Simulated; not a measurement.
# AlN (P6_3mc): B in place of Al

Aim: put B in place of Al into a supercell of AlN (P6_3mc) with 36 atoms, relax the atoms and find what it costs and how the neighbours respond.

All numbers below are computed with an electronic-structure code (DFT PBEsol, scalar-relativistic, plane waves, PAW).

2 further runs of the same task are left out: 2 set aside as unsound or not needed.

## 1. The system as given

The cell holds 36 atoms (Al17BN18): a = 7.343 Å, b = 7.343 Å, c = 7.343 Å, α = 79.00°, β = 79.00°, γ = 79.00°.

The coordinates of this cell stand in the input of its own run.

The host was relaxed before at PBEsol: a = 3.114 Å, b = 3.114 Å, c = 4.984 Å, α = 90.00°, β = 90.00°, γ = 120.00° (conventional cell), 10.461 Å³/atom.

Places, in fractions of the supercell: B in place of Al at (0.056, 0.389, 0.056). The start keeps the symmetry of the ideal site.

## 2. Band edges of the host over the zone

Contents of input.yaml:

```yaml
crystal:
  lattice:
    - [3.1137807606, 0.0, 0.0]
    - [-1.5568903803, 2.6966132405, 0.0]
    - [0.0, 0.0, 4.9836450386]
  atoms:
    - { symbol: Al, position: [0.6666666667, 0.3333333333, 0.4990218942] }
    - { symbol: Al, position: [0.3333333333, 0.6666666667, 0.9990218942] }
    - { symbol: "N", position: [0.6666666667, 0.3333333333, 0.8809781058] }
    - { symbol: "N", position: [0.3333333333, 0.6666666667, 0.3809781058] }
basis:
  ecutwfc: 420
  xc_grid: 2
kpoints:
  mp_grid: { grid: [9, 9, 4] }
  band_path: { path: [VBM, CBM], npoints: 2 }
hamiltonian:
  xc: pbesol
scf:
  occupations: { method: gaussian, width: 0.02 }
output:
  forces: true
  stress: true
  eigenvalues: true
```

The run is started by

```console
$ dft run input.yaml --threads 8 --pin off --max-ram 16384MiB --backend cpu --events-out ev --progress --plain --runs-dir out
```

Standard output, shortened:

```text
Warning: RAYON_NUM_THREADS=8 ignored (pool sized by the plan → 8); use --threads N
[...]
Pseudopotentials: kind: paw
Pseudopotential: Al, paw, valence charge 3, recommended cutoff 420 eV (normal), Al.paw
Pseudopotential: N, paw, valence charge 5, recommended cutoff 420 eV (normal), N.paw
Functional definition: PBEsol
[...]
Crystal: 4 atoms, lattice volume = 41.846 Å³
Basis set: ecut = 420 eV, 809 PW (Γ), exchange–correlation on 48×48×72 points (8 copies of the dense FFT grid, shifted against one another)
Bands: 12, of which v1, the nominal top of the filled ones, is band 8 counted from 1 (7 counted from 0)
Symmetry: 12 space group operations
Space group: P63mc (ITA 186), of the structure as read, at distance tolerance 3.5e-5 Å
k-points: 36 of 324 (time reversal used)
[...]
SCF iter   1: F=—  HF=-1811.930634 eV  |F-HF|=—  |Δ(HF+E_count)|=         —  Δρ=1.04e-2  dr2=4.79e-2  ethr=1.77e-3  ⟨swp⟩=6.1  Hψ=2921  notcnv=0
[...]
SCF iter   6: F=-1811.916729 eV  HF=-1811.916729 eV  |F-HF|=1.36e-12  |Δ(HF+E_count)|=  3.23e-10  Δρ=1.75e-7  dr2=6.18e-12  ethr=1.82e-12  ⟨swp⟩=1.0  Hψ=1316  notcnv=0
[...]
NSCF: frozen V_eff on 28 k-points
NSCF: frozen V_eff on 28 k-points
NSCF: frozen V_eff on 28 k-points
NSCF: frozen V_eff on 28 k-points
NSCF: frozen V_eff on 2 k-points
NSCF: frozen V_eff on 3 k-points
NSCF: frozen V_eff on 3 k-points
NSCF: frozen V_eff on 3 k-points
NSCF: frozen V_eff on 3 k-points
NSCF: frozen V_eff on 3 k-points
NSCF: frozen V_eff on 3 k-points
SCF converged after 6 iterations
Free energy (F): -1811.916729 eV
[...]
E sigma→0 (E₀):  -1811.916729 eV
Fermi energy:    9.087667 eV
[...]
--- Forces (eV/Å), atoms counted from 1 ---
  atom   1  Al     0.00000000    -0.00000000    -0.00143776
  atom   2  Al     0.00000000     0.00000000    -0.00143776
  atom   3  N     -0.00000000     0.00000000     0.00143851
  atom   4  N      0.00000000    -0.00000000     0.00143851
[...]
--- Stress (GPa, compression-positive) ---
       -0.001890       0.000000       0.000000
       -0.000000      -0.001890       0.000000
        0.000000       0.000000       0.003981
  P = ⅓ Tr σ = 0.0001 GPa (0.001 kbar)
--- Band table (eV; the first three rows and the last of 36) ---
  k-point 0: bands = ["-8.1121", "-5.9370", "0.9958", "6.1627", "6.1627", "6.8169", "6.8169", "7.0402", "11.1351", "13.5804", "17.5256", "18.0549"]
[...]
```

Wall time 1.1 s (8 threads of Arm Neoverse V1, shared host); peak memory 0.33 GiB.

This gives: volume 10.461 Å³/atom, pressure 0.00 GPa, gap on the mesh 4.09 eV.

The search over the zone gives a gap of 4.09 eV.

## 3. The perfect crystal in the supercell of 36 atoms

Contents of input.yaml:

```yaml
crystal:
  lattice:
    - [4.6706711409, 2.6966132405, -4.9836450386]
    - [0.0, -5.393226481, -4.9836450386]
    - [-4.6706711409, 2.6966132405, -4.9836450386]
  atoms:
    - { symbol: Al, position: [0.0558815908, 0.3892149242, 0.0558815908] }
    - { symbol: Al, position: [0.0558815908, 0.0558815908, 0.3892149242] }
    - { symbol: Al, position: [0.3892149242, 0.3892149242, 0.7225482575] }
    - { symbol: Al, position: [0.7225482575, 0.3892149242, 0.3892149242] }
    - { symbol: Al, position: [0.3892149242, 0.0558815908, 0.0558815908] }
    - { symbol: Al, position: [0.0558815908, 0.7225482575, 0.7225482575] }
    - { symbol: Al, position: [0.3892149242, 0.7225482575, 0.3892149242] }
    - { symbol: Al, position: [0.7225482575, 0.0558815908, 0.7225482575] }
    - { symbol: Al, position: [0.7225482575, 0.7225482575, 0.0558815908] }
    - { symbol: Al, position: [0.7781038131, 0.1114371464, 0.1114371464] }
    - { symbol: Al, position: [0.7781038131, 0.7781038131, 0.4447704797] }
    - { symbol: Al, position: [0.1114371464, 0.1114371464, 0.7781038131] }
    - { symbol: Al, position: [0.4447704797, 0.1114371464, 0.4447704797] }
    - { symbol: Al, position: [0.1114371464, 0.7781038131, 0.1114371464] }
    - { symbol: Al, position: [0.7781038131, 0.4447704797, 0.7781038131] }
    - { symbol: Al, position: [0.1114371464, 0.4447704797, 0.4447704797] }
    - { symbol: Al, position: [0.4447704797, 0.7781038131, 0.7781038131] }
    - { symbol: Al, position: [0.4447704797, 0.4447704797, 0.1114371464] }
    - { symbol: "N", position: [0.9285628536, 0.2618961869, 0.9285628536] }
    - { symbol: "N", position: [0.9285628536, 0.9285628536, 0.2618961869] }
    - { symbol: "N", position: [0.2618961869, 0.2618961869, 0.5952295203] }
    - { symbol: "N", position: [0.5952295203, 0.2618961869, 0.2618961869] }
    - { symbol: "N", position: [0.2618961869, 0.9285628536, 0.9285628536] }
    - { symbol: "N", position: [0.9285628536, 0.5952295203, 0.5952295203] }
    - { symbol: "N", position: [0.2618961869, 0.5952295203, 0.2618961869] }
    - { symbol: "N", position: [0.5952295203, 0.9285628536, 0.5952295203] }
    - { symbol: "N", position: [0.5952295203, 0.5952295203, 0.9285628536] }
    - { symbol: "N", position: [0.9841184092, 0.3174517425, 0.3174517425] }
    - { symbol: "N", position: [0.9841184092, 0.9841184092, 0.6507850758] }
    - { symbol: "N", position: [0.3174517425, 0.3174517425, 0.9841184092] }
    - { symbol: "N", position: [0.6507850758, 0.3174517425, 0.6507850758] }
    - { symbol: "N", position: [0.3174517425, 0.9841184092, 0.3174517425] }
    - { symbol: "N", position: [0.9841184092, 0.6507850758, 0.9841184092] }
    - { symbol: "N", position: [0.3174517425, 0.6507850758, 0.6507850758] }
    - { symbol: "N", position: [0.6507850758, 0.9841184092, 0.9841184092] }
    - { symbol: "N", position: [0.6507850758, 0.6507850758, 0.3174517425] }
basis:
  ecutwfc: 420
  xc_grid: 2
kpoints:
  mp_grid: { grid: [2, 2, 2], shift: [0.5, 0.5, 0.5] }
hamiltonian:
  xc: pbesol
scf:
  occupations: { method: gaussian, width: 0.02 }
output:
  forces: true
  stress: true
  eigenvalues: true
```

The run is started by

```console
$ dft run input.yaml --threads 8 --pin off --max-ram 16384MiB --backend cpu --events-out ev --progress --plain --runs-dir out
```

Standard output, shortened:

```text
Warning: RAYON_NUM_THREADS=8 ignored (pool sized by the plan → 8); use --threads N
[...]
[... 4 set-up lines as earlier in the session ...]
[...]
Crystal: 36 atoms, lattice volume = 376.614 Å³
Basis set: ecut = 420 eV, 7361 PW (Γ), exchange–correlation on 100×100×100 points (8 copies of the dense FFT grid, shifted against one another)
Bands: 108, of which v1, the nominal top of the filled ones, is band 72 counted from 1 (71 counted from 0)
Symmetry: 54 space group operations
Space group: P63mc (ITA 186), of the structure as read, at distance tolerance 7.2e-5 Å
k-points: 2 of 8 (time reversal used)
[...]
SCF iter   1: F=—  HF=-16307.363878 eV  |F-HF|=—  |Δ(HF+E_count)|=         —  Δρ=1.03e-2  dr2=4.21e-1  ethr=1.77e-3  ⟨swp⟩=6.5  Hψ=974  notcnv=0  defer=17
[...]
SCF iter   7: F=-16307.238504 eV  HF=-16307.238504 eV  |F-HF|=2.78e-9  |Δ(HF+E_count)|=   8.93e-8  Δρ=2.09e-6  dr2=1.35e-8  ethr=6.94e-11  ⟨swp⟩=9.5  Hψ=660  notcnv=0
[...]
SCF converged after 7 iterations
Free energy (F): -16307.238504 eV
[...]
E sigma→0 (E₀):  -16307.238504 eV
Fermi energy:    9.394986 eV
[...]
--- Forces (eV/Å), atoms counted from 1 ---
  atom   1  Al    -0.00000000     0.00000000    -0.00326402
  atom   2  Al     0.00000000     0.00000000    -0.00326402
  atom   3  Al    -0.00000000     0.00000000    -0.00326402
  atom   4  Al    -0.00000000     0.00000000    -0.00326402
  atom   5  Al    -0.00000000     0.00000000    -0.00326402
  atom   6  Al    -0.00000000     0.00000000    -0.00326402
  atom   7  Al    -0.00000000     0.00000000    -0.00326402
  atom   8  Al    -0.00000000     0.00000000    -0.00326402
[...]
--- Stress (GPa, compression-positive) ---
       -0.001796      -0.000000      -0.000000
       -0.000000      -0.001796       0.000000
       -0.000000       0.000000       0.010259
  P = ⅓ Tr σ = 0.0022 GPa (0.022 kbar)
--- Band table (eV) ---
[...]
```

Wall time 1.4 s (8 threads of Arm Neoverse V1, shared host); peak memory 0.68 GiB.

In short: volume 10.461 Å³/atom, pressure 0.00 GPa, gap on the mesh 5.15 eV.

## 4. Charge 0, atoms relaxed

Edit input.yaml of step 3 so:

```diff
@@ -6,3 +6,3 @@
   atoms:
-    - { symbol: Al, position: [0.0558815908, 0.3892149242, 0.0558815908] }
+    - { symbol: B, position: [0.0558815908, 0.3892149242, 0.0558815908] }
     - { symbol: Al, position: [0.0558815908, 0.0558815908, 0.3892149242] }
@@ -42,2 +42,12 @@
     - { symbol: "N", position: [0.6507850758, 0.6507850758, 0.3174517425] }
+  host:
+    lattice:
+      - [3.1137807606, 0.0, 0.0]
+      - [-1.5568903803, 2.6966132405, 0.0]
+      - [0.0, 0.0, 4.9836450386]
+    atoms:
+      - { symbol: Al, position: [0.6666666667, 0.3333333333, 0.4990218942] }
+      - { symbol: Al, position: [0.3333333333, 0.6666666667, 0.9990218942] }
+      - { symbol: "N", position: [0.6666666667, 0.3333333333, 0.8809781058] }
+      - { symbol: "N", position: [0.3333333333, 0.6666666667, 0.3809781058] }
 basis:
@@ -53,3 +63,12 @@
   forces: true
-  stress: true
+  stress: false
   eigenvalues: true
+  charged_corrections: { defect_position: [0.05588159, 0.38921492, 0.05588159] }
+  write_density: true
+  write_potential: true
+  elf: true
+  volumetric_format: npy
+relax:
+  adjacent_minimum: "off"
+  f_tol: 0.03
+  max_steps: 40
```

The run is started by

```console
$ dft run input.yaml --threads 8 --pin off --max-ram 16384MiB --backend cpu --events-out ev --progress --plain --runs-dir out
```

Standard output, shortened:

```text
Warning: RAYON_NUM_THREADS=8 ignored (pool sized by the plan → 8); use --threads N
[...]
[... 1 set-up line as earlier in the session ...]
Pseudopotential: B, paw, valence charge 3, recommended cutoff 420 eV (normal), B.paw
[... 3 set-up lines as earlier in the session ...]
[...]
Crystal: 36 atoms, lattice volume = 376.614 Å³
Basis set: ecut = 420 eV, 7361 PW (Γ), exchange–correlation on 100×100×100 points (8 copies of the dense FFT grid, shifted against one another)
Bands: 108, of which v1, the nominal top of the filled ones, is band 72 counted from 1 (71 counted from 0)
Symmetry: 6 space group operations
Space group: R3m (ITA 160), of the structure as read, at distance tolerance 7.2e-5 Å
k-points: 2 of 8 (time reversal used)
[...]
SCF iter   1: F=—  HF=-15931.786994 eV  |F-HF|=—  |Δ(HF+E_count)|=         —  Δρ=1.01e-2  dr2=4.10e-1  ethr=1.77e-3  ⟨swp⟩=6.0  Hψ=944  notcnv=0  defer=32
[...]
relax step   1: F+E_penalty+E_count = -15931.66570171 eV  Δ(F+E_penalty+E_count) = +0.000e0 eV  max|allowed force component| = 2.675e0 eV/Å  Δτ_max = 0.0000 Å  (6 SCF iters, dr2 threshold 2.25e-5 eV, accepted)
[...]
relax step   3: F+E_penalty+E_count = -15933.06230074 eV  Δ(F+E_penalty+E_count) = -2.723e-1 eV  max|allowed force component| = 1.390e0 eV/Å  Δτ_max = 0.1591 Å  (6 SCF iters, dr2 threshold 1.00e-4 eV, accepted)
[...]
relax step   4: F+E_penalty+E_count = -15933.13016937 eV  Δ(F+E_penalty+E_count) = -6.787e-2 eV  max|allowed force component| = 5.702e-1 eV/Å  Δτ_max = 0.0875 Å  (5 SCF iters, dr2 threshold 1.00e-4 eV, accepted)
[...]
SCF iter   4: F=-15933.154244 eV  HF=-15933.154253 eV  |F-HF|=9.68e-6  |Δ(HF+E_count)|=   1.04e-5  Δρ=6.76e-5  dr2=1.55e-5  ethr=3.80e-8  ⟨swp⟩=19.5  Hψ=2112  notcnv=0
[...]
```

(Part 1 of 2 ends here.)
